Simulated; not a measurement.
## Levels of theory for K₂PbO₆H₆ (R-3)

All numbers come from an electronic-structure code. (Simulation; no magnetic order is allowed.)

The cell is K₂PbO₆H₆ (R-3) from a database structure; cell and atoms were relaxed with r2SCAN. The symmetry is R-3 (No. 148, trigonal); a = 6.644 Å, c = 12.820 Å in the conventional setting, 10.89 Å³ an atom. Around K lie 3 H at 2.74 Å and 9 O at 2.80–3.05 Å; around H lie 1 O at 0.98 Å and 1 K at 2.74 Å; around Pb lie 6 O at 2.18 Å; around O lie 1 H at 0.98 Å and 1 Pb at 2.18 Å and 3 K at 2.80–3.05 Å.

```
K H Pb O
1.0
     3.32176    1.91782    4.27319
    -3.32176    1.91782    4.27319
     0.00000   -3.83564    4.27319
K H Pb O
2 6 1 6
Direct
  0.71235 0.71235 0.71235
  0.28765 0.28765 0.28765
  0.19722 0.64197 0.74632
  0.74632 0.19722 0.64197
  0.64197 0.74632 0.19722
  0.80278 0.35803 0.25368
  0.25368 0.80278 0.35803
  0.35803 0.25368 0.80278
  0.00000 0.00000 0.00000
  0.20855 0.81972 0.68521
  0.68521 0.20855 0.81972
  0.81972 0.68521 0.20855
  0.79145 0.18028 0.31479
  0.31479 0.79145 0.18028
  0.18028 0.31479 0.79145
```

Relaxed lattice by functional, symmetry kept:
```tsv
functional	k mesh	a (Å)	c (Å)	volume (Å³/atom)
PBE	4×4×4	6.960	12.436	11.59
r2SCAN	4×4×4	6.644	12.820	10.89
```

On this one geometry the levels give:

| level | k mesh | gap (eV) | kind | edges | least direct gap (eV) |
| --- | --- | --- | --- | --- | --- |
| PBE | 6×6×6 | 2.40 | direct | Γ | 2.40 |
| PBE+SOC | 6×6×6 | 2.41 | direct | Γ | 2.41 |
| r2SCAN | 6×6×6 | 2.80 | direct | Γ | 2.80 |
| HSE06 | 4×4×4 | 3.79 | direct | Γ | 3.79 |
| PBE0 | 4×4×4 | 4.53 | direct | Γ | 4.53 |

PBE: smearing of 0.02 eV; the others have fixed occupations.
Wave cutoffs: 420 eV, 500 eV (r2SCAN).

The HSE06 gap is direct at Γ: 3.79 eV. Spin-orbit coupling changes the PBE gap by +0.01 eV, to 2.41 eV.

r2SCAN covers 29 % of the step from PBE to HSE06. Spin-orbit coupling moves the least or the direct gap by up to 0.01 eV, so it can be left out where a tenth of an eV counts. Among these functionals the gap stays direct.

r2SCAN (ground state on 4×4×4): The electronic dielectric tensor ε∞ is 2.85 along x and y, 3.01 along z. Born charges, averaged over directions: K +1.18, H +0.55, Pb +3.67, O -1.55 e. The program notes that the ground state's band table doesn't vouch for all the bands that the response reads.

Only the levels marked +SOC include spin-orbit coupling.

The meshes of the hybrids are coarse, so their gaps aren't converged to the digits shown.

Cost: 8 timed runs behind this (inputs of 15 atoms) needed 3.6 s to 2 min of wall time each (median 33 s), on one NVIDIA H100 GPU, with 2 threads of AMD EPYC 7R13 (Zen 3). For example: PBE band structure, 3.6 s; r2SCAN single point, 3.6 s; r2SCAN relaxation, 14 s; PBE relaxation, 19 s; HSE06 single point, 88 s; PBE0 single point, 2 min. Each time covers all that its run computed. The hosts were shared with other jobs. The program was a development build.
